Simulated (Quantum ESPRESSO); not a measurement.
**YSb: equation of state with PBE**

Crystal: YSb.

```xyz
2
Lattice="0.0000 3.0950 3.0950 3.0950 0.0000 3.0950 3.0950 3.0950 0.0000" Properties=species:S:1:pos:R:3 pbc="T T T"
Sb    0.0000    0.0000    0.0000
Y     3.0950    3.0950    3.0950
```

* Program: Quantum ESPRESSO 7.5
* Task: equation of state
* Functional: PBE
* Potentials or basis: SSSP 1.3 efficiency PBE
* Cutoff: 748 eV
* Density cutoff: 5987 eV
* k mesh: 8 × 8 × 8
* Occupations: fermi-dirac, width 0.05 eV
* Spin: no spin polarisation
* Mixing beta: 0.5
* Most SCF iterations: 120
* SCF threshold: 4e-10 Ry

- Equilibrium volume: 29.86 Å³/atom
- Bulk modulus: 60 GPa
- Pressure derivative of the bulk modulus: 4.0

Energy against volume, from the lowest point:
```csv
volume (Å³/atom),energy (meV/atom)
27.868,27.74
28.461,13.04
29.054,3.97
29.647,0.00
30.240,0.64
30.833,5.44
31.426,14.02
```

All runs of the series together: 4.5 min on 1 thread of Arm Neoverse V1, with other jobs on the host.

Spin-orbit coupling is left out, which matters for the levels of Sb. Zero-point motion and thermal expansion aren't in these numbers.
